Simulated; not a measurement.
Input and command of a calculation (plane waves; scalar-relativistic PAW potentials unless the input names others):

```yaml
crystal:
  lattice:
    - [3.2153553894, 0.0, 0.0]
    - [-1.6076776947, 2.7845794494, 0.0]
    - [0.0, 0.0, 16.6551405795]
  atoms:
    - { symbol: Ru, position: [0.0, 0.0, 0.0326864663] }
    - { symbol: "N", position: [0.0, 0.0, 0.1491696358] }
    - { symbol: Ru, position: [0.3333333333, 0.6666666667, 0.1827277635] }
    - { symbol: "N", position: [0.3333333333, 0.6666666667, 0.3032700546] }
    - { symbol: Ru, position: [0.6666666667, 0.3333333333, 0.3430788823] }
    - { symbol: "N", position: [0.6666666667, 0.3333333333, 0.448191899] }
    - { symbol: "N", position: [0.0, 0.0, 0.5101414343] }
    - { symbol: Ru, position: [0.0, 0.0, 0.6152544511] }
    - { symbol: "N", position: [0.3333333333, 0.6666666667, 0.6550632787] }
    - { symbol: Ru, position: [0.3333333333, 0.6666666667, 0.7756055698] }
    - { symbol: "N", position: [0.6666666667, 0.3333333333, 0.8091636975] }
    - { symbol: Ru, position: [0.6666666667, 0.3333333333, 0.925646867] }
basis:
  ecutwfc: "520 ev"
kpoints:
  mp_grid: { grid: [21, 21, 4] }
hamiltonian:
  xc: pbe
scf:
  occupations: { method: gaussian, width: 0.1 }
  max_iter: 75
output:
  forces: true
  eigenvalues: true
  stress: true
```

```bash
dft run input.yaml --threads 2 --pin off --max-ram 5120MiB --backend cpu --events-out ev --progress --plain --runs-dir out
```

What will the program do with this input?

The program refuses it, because of a cutoff in the wrong unit (basis.ecutwfc: 420 → "520 ev"). With the sound run's settings it is accepted.

Abridged log:
```
Error: YAML parse error: error: line 20 column 12: unknown unit factor `ev` — a unit is read by its exact case: `eV` is a unit here, `ev` is not
  --> <input>:20:12
   |
18 |     - { symbol: Ru, position: [0.6666666667, 0.3333333333, 0.925646867] }
19 | basis:
20 |   ecutwfc: "520 ev"
   |            ^ unknown unit factor `ev` — a unit is read by its exact case: `eV` is a unit here, `ev` is not
21 | kpoints:
22 |   mp_grid: { grid: [21, 21, 4] }
   |
```